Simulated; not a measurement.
The system is SrAs2Ru2.

```
Ru Sr As
1.0
    -2.08740    2.08740    5.70048
     2.08740   -2.08740    5.70048
     2.08740    2.08740   -5.70048
Ru Sr As
2 1 2
Direct
  0.75000 0.25000 0.50000
  0.25000 0.75000 0.50000
  0.00000 0.00000 0.00000
  0.35678 0.35678 0.00000
  0.64322 0.64322 0.00000
```

The cell is a database's computed one.

Base run:

```yaml
Program: an electronic-structure code
Functional: LDA
Potentials_or_basis: built-in PAW
Cutoff: 420 eV
Density_cutoff: 1680 eV
k_mesh: 9 × 9 × 9
Occupations: fermi-dirac, width 0.05 eV
Spin: no spin polarisation
```

Its results: band gap on the k mesh none (metal or under the smearing width); pressure -5.5 GPa; largest force 0.176 eV/Å.

Problem. After a change of settings the same cell gave: band gap on the k mesh none (metal or under the smearing width); pressure 8.5 GPa; largest force 0.718 eV/Å. Which change was it?
A. functional from LDA to r2SCAN; cutoff from 420 eV to 500 eV; density cutoff from 1680 eV to 2000 eV
B. k mesh from 9 × 9 × 9 to 7 × 7 × 7; spin from no spin polarisation to spin-orbit coupling, no magnetisation; potential files from those of the base run to others of the same set
C. functional from LDA to BLYP
D. functional from LDA to r2SCAN; cutoff from 420 eV to 500 eV; density cutoff from 1680 eV to 2000 eV; spin from no spin polarisation to spin-orbit coupling, no magnetisation; potential files from those of the base run to others of the same set

Solution. C.

BLYP binds less tightly than LDA, so the same cell stands under more pressure.

Caveats: the PAW data sets come from PBE, with cores solved anew for the run's functional, which leaves a small shift of forces and pressure; the potentials were made for another functional, which shifts forces and pressure (some runs).

Not every run made on this cell is shown here.

Run times: 6 timed runs behind this (inputs of 5 atoms) needed 9 s to 2.3 min of wall time each (median 13 s), on 2 threads of AMD EPYC 9R45 (Zen 5) or Intel Xeon 6975P-C (Granite Rapids). For example: BLYP band structure, 9 s; LDA band structure, 9.9 s; r2SCAN band structure, 16 s; LDA band structure with spin-orbit coupling, 1.8 min; r2SCAN band structure with spin-orbit coupling, 2.3 min. This isn't a like-for-like benchmark. The hosts were shared, and the program was a development build.
